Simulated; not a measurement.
A run of the program is set up as follows.

File input.yaml:

```yaml
crystal:
  lattice:
    - [3.61051776, 0.0, 0.0]
    - [0.0, 2.24279581, 2.99123466]
    - [0.0, -2.24279581, 2.99123466]
  atoms:
    - { symbol: "Y", position: [0.0, 0.00313647, 0.00313647] }
    - { symbol: Ni, position: [0.5, 0.61343209, 0.61343209], spin: 1.0 }
    - { symbol: C, position: [0.5, 0.15059106, 0.45584038] }
    - { symbol: C, position: [0.5, 0.45584038, 0.15059106] }
hamiltonian:
  xc: pbe
  pseudopotentials: { kind: paw }
magnetization:
  spin_polarized: true
kpoints:
  mp_grid: { grid: [7, 8, 8] }
scf:
  occupations: { method: fermi_dirac, width: 0.05 }
output:
  forces: true
  stress: true
  eigenvalues: true
```

Potentials or basis: built-in PAW.

The run is started by

```sh
$ dft run input.yaml --threads 2 --pin off --max-ram 5632MiB --backend cpu --events-out ev --progress --plain --runs-dir out
```

Task: Estimate the net moment.

Result: 0.00 μB per cell.

Task: Estimate the largest force.

Result: 0.064 eV/Å.

Task: Predict the pressure.

Result: 2.1 GPa.

Task: What does it give for the absolute moment?

Result: 0.00 μB per cell.

Stress tensor (GPa, compression positive):
```
0.48 0.00 0.00
0.00 3.44 0.00
0.00 0.00 2.38
```

Caveat: the starting moments weren't kept.

Run time: the PBE single point behind this (4 atoms in its input) needed 14 s of wall time on 2 threads of Arm Neoverse V1, with a peak memory of 0.48 GiB. The host was shared, and the program was a development build.
